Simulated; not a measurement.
**CdSe: computed DOS**

```cif
data_structure
_symmetry_space_group_name_H-M 'P 1'
_symmetry_Int_Tables_number 1
_cell_length_a 4.3461
_cell_length_b 4.3461
_cell_length_c 7.0898
_cell_angle_alpha 90.000
_cell_angle_beta 90.000
_cell_angle_gamma 120.000
_cell_volume 115.97
loop_
_atom_site_label
_atom_site_type_symbol
_atom_site_fract_x
_atom_site_fract_y
_atom_site_fract_z
_atom_site_occupancy
Cd1 Cd 0.66667 0.33333 0.49995 1
Cd2 Cd 0.33333 0.66667 0.99995 1
Se1 Se 0.66667 0.33333 0.87591 1
Se2 Se 0.33333 0.66667 0.37591 1
```

The runs use the primitive cell with vectors (4.346, 0.000, 0.000), (-2.173, 3.764, 0.000), (0.000, 0.000, 7.090) Å, to which the k mesh refers.

Conventional cell: a = 4.346 Å, b = 4.346 Å, c = 7.090 Å, α = 90.00°, β = 90.00°, γ = 120.00°. Cd (atom 1) is surrounded by 4 Se at 2.66 to 2.67 Å. Around Se (atom 3) lie 4 Cd at 2.66 to 2.67 Å.

The cell is the one relaxed in the Materials Project (mp-1070), not relaxed further here; entries there can be hypothetical.

These are results of DFT, r2SCAN, all-electron LAPW, scalar-relativistic, not measurements.

The runs use a Γ-centred 8×8×5 k mesh, Fermi–Dirac smearing of 0.01 eV, basis error target 1 meV/atom, no spin polarisation.

States per eV and cell, averaged over 0.4 eV, from -4.2 to 4.0 eV, with energies (bin centres) from the valence-band top; empty bins are left out. The partial columns, the largest 4 alone, are projections on Löwdin-orthogonalised atomic shells (those that the program's projection atoms carry: the occupied ones and, for some elements, an empty d or f shell; other empty shells have no column), summed over atoms of an element. Weights on diffuse s and p shells depend on that basis and aren't pure angular character.

```json
{"E (eV)": "-4.1", "total": "1.31", "Se 4p": "0.86", "Cd 5s": "0.41", "Cd 4d": "0.02", "Se 4s": "0.01"}
{"E (eV)": "-3.7", "total": "4.40", "Se 4p": "2.83", "Cd 5s": "1.34", "Cd 4d": "0.10", "Se 4s": "0.08"}
{"E (eV)": "-3.3", "total": "2.02", "Se 4p": "1.30", "Cd 5s": "0.51", "Cd 4d": "0.08", "Se 4s": "0.09"}
{"E (eV)": "-2.9", "total": "0.90", "Se 4p": "0.59", "Cd 5s": "0.19", "Cd 4d": "0.04", "Se 4s": "0.05"}
{"E (eV)": "-2.5", "total": "1.85", "Se 4p": "1.55", "Cd 5s": "0.14", "Cd 4d": "0.06", "Se 4s": "0.04"}
{"E (eV)": "-2.1", "total": "2.53", "Se 4p": "2.18", "Cd 5s": "0.13", "Cd 4d": "0.09", "Se 4s": "0.04"}
{"E (eV)": "-1.7", "total": "3.79", "Se 4p": "3.41", "Cd 5s": "0.09", "Cd 4d": "0.13", "Se 4s": "0.02"}
{"E (eV)": "-1.3", "total": "4.37", "Se 4p": "3.97", "Cd 5s": "0.06", "Cd 4d": "0.17", "Se 4s": "0.02"}
{"E (eV)": "-0.9", "total": "5.66", "Se 4p": "5.18", "Cd 5s": "0.04", "Cd 4d": "0.25", "Se 4s": "0.01"}
{"E (eV)": "-0.5", "total": "2.48", "Se 4p": "2.29", "Cd 5s": "0.00", "Cd 4d": "0.12", "Se 4s": "0.00"}
{"E (eV)": "-0.1", "total": "0.68", "Se 4p": "0.63", "Cd 5s": "0.00", "Cd 4d": "0.04", "Se 4s": "0.00"}
{"E (eV)": "1.5", "total": "0.01", "Se 4p": "0.00", "Cd 5s": "0.01", "Cd 4d": "0.00", "Se 4s": "0.00"}
{"E (eV)": "1.9", "total": "0.05", "Se 4p": "0.01", "Cd 5s": "0.03", "Cd 4d": "0.00", "Se 4s": "0.01"}
{"E (eV)": "2.3", "total": "0.14", "Se 4p": "0.03", "Cd 5s": "0.08", "Cd 4d": "0.00", "Se 4s": "0.02"}
{"E (eV)": "2.7", "total": "0.28", "Se 4p": "0.07", "Cd 5s": "0.16", "Cd 4d": "0.00", "Se 4s": "0.04"}
{"E (eV)": "3.1", "total": "0.77", "Se 4p": "0.18", "Cd 5s": "0.41", "Cd 4d": "0.00", "Se 4s": "0.07"}
{"E (eV)": "3.5", "total": "2.44", "Se 4p": "0.52", "Cd 5s": "1.17", "Cd 4d": "0.00", "Se 4s": "0.14"}
{"E (eV)": "3.9", "total": "2.75", "Se 4p": "0.61", "Cd 5s": "1.19", "Cd 4d": "0.00", "Se 4s": "0.09"}
```

(1) Which of the resolved shells contributes most in the top eV of the valence band?

(2) Where is the centre of the filled Cd 4d states between -13 eV and the top of the filled states?

## Answers

(1) Se 4p, with 92 % of all states there; Cd 4d follows with 5 %.

(2) -7.73 eV from the valence-band top.

Cost: the run behind this (4 atoms in its input) needed 80 s of wall time on one thread of Intel Xeon 6975P-C (Granite Rapids). The command was `dft run input.yaml --threads 1 --pin off --max-ram 4096MiB --backend cpu --events-out ev --progress --plain --runs-dir out`. The host was shared, and the program was a development build.
